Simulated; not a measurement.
NaInSe2 (started from an entry of an open crystallographic database), relaxed with r2SCAN, was run in a PAW code under altered settings. All numbers are computed, without spin polarisation but where a row says otherwise.

```
Na In Se
1.0
     1.99893    1.15408    6.95818
    -1.99893    1.15408    6.95818
     0.00000   -2.30816    6.95818
Na In Se
1 1 2
Cartesian
  0.0000 0.0000 10.4373
  0.0000 0.0000 0.0000
  0.0000 0.0000 5.4157
  0.0000 0.0000 15.4588
```

The base run's other keys:
```yaml
kpoints:
  mp_grid: { grid: [4, 4, 4] }
hamiltonian:
  xc: hse06
scf:
  occupations: { method: fixed }
  n_extra_bands: 5
```

It takes 17 iterations with 1919 plane waves at 420 eV and 13 k points, and leaves a mean stress of -0.04 GPa. The gap over this mesh is 1.929 eV. It ran on 4 threads of Arm Neoverse V1 (shared host).

Outcomes, with energy and stress as changes against the base:
```tsv
setting	outcome	ΔF (meV/atom)	Δ mean stress (GPa)	gap on the mesh (eV)	iterations	wall time
PBE hybrid, exx coeff 0.2, unscreened	converged	–	+0.3	2.303	15	23 s
scf.exx.singularity: none	converged	0.0	0.0	1.930	17	25 s
scf.mixing.beta: 5.0	refused	–	–	–	–	0.02 s
basis.ecutwfc: 120	not converged	–	–	–	94	3 s
```
A dash marks a value that wasn't obtained or can't be compared. Stress is positive in compression. The base took 28 s.

- PBE hybrid, exx coeff 0.2, unscreened. That is 20 % exact exchange, at all ranges, against HSE06's 25 % screened at 0.208 1/Å. The mean stress moves by +0.3 GPa and the gap on the mesh by +0.374 eV (to 2.303). Totals of different functionals aren't comparable.
- scf.mixing.beta: 5.0. The program doesn't start. Error: invalid value for `scf.mixing.beta`: must be finite and in (0, 1]; got 5
- basis.ecutwfc: 120. No converged result was reached. It stopped after 94 iterations; the base needs 17. Nothing that it printed is a property of the solid. Error: did not converge after 94 iterations: dr2 = 1.23e-3 (threshold 1.00e-7), under the density mixer `msr1`, which `scf.mixing.algorithm: auto` chose by the deck's other keys (type `scf.mixing.algorithm: msr1` to keep it); this SCF is the semilocal warm-up of a hybrid solve, ahead of its exchange loop […]

Within 1 meV an atom, 0.1 GPa and 0.005 eV of the base stay: scf.exx.singularity: none.

Spin-orbit coupling is left out, which matters wherever the heavy atoms make up the band edges.

The program warns that its thresholds are loose for a hybrid's stress.
